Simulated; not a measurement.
HfCo:

```
Hf Co
1.0
     3.16400    0.00000    0.00000
     0.00000    3.16400    0.00000
     0.00000    0.00000    3.16400
Hf Co
1 1
Direct
  0.50000 0.50000 0.50000
  0.00000 0.00000 0.00000
```

Program: an electronic-structure code. Alike in all runs: potentials or basis built-in PAW; cell as given; smearing fermi-dirac 0.05 eV.

Task: Order these runs on this cell by their pressure, lowest first.
A. level PBE; spin collinear, ferromagnetic start; fixed moment (μB) 3.0; k mesh 7 × 7 × 7; cutoff (eV) 420
B. level PBE; spin collinear, ferromagnetic start; fixed moment (μB) 2.5; k mesh 7 × 7 × 7; cutoff (eV) 420
C. level PBE; spin collinear, ferromagnetic start; fixed moment (μB) 1.5; k mesh 7 × 7 × 7; cutoff (eV) 420
D. level r2SCAN; spin non-collinear, ferromagnetic start, SOC; k mesh 8 × 8 × 8; cutoff (eV) 500; points for each segment of the path 14
E. level PBE; spin collinear, ferromagnetic start; fixed moment (μB) 2.0; k mesh 7 × 7 × 7; cutoff (eV) 420

Result: D (0.2 GPa), C (2.2 GPa), E (4.4 GPa), B (7.0 GPa), A (10.4 GPa).

Caveats: the total moment is fixed, so each spin has its own Fermi level (some runs); the thresholds are loose for stress (some runs); the magnetic or orbital state may not be the lowest (some runs); the PAW data sets come from PBE, with cores solved anew for the run's functional, which leaves a small shift of forces and pressure (some runs).

Wall times with 2 atoms in the input: PBE single point (4 runs), 0.93 to 1.1 s each; r2SCAN band structure with spin-orbit coupling, 34 s. They ran on 2 threads of Intel Xeon Platinum 8488C (Sapphire Rapids). The times give a sense of scale, and aren't a controlled comparison. The hosts were shared with other jobs. The program was a development build.
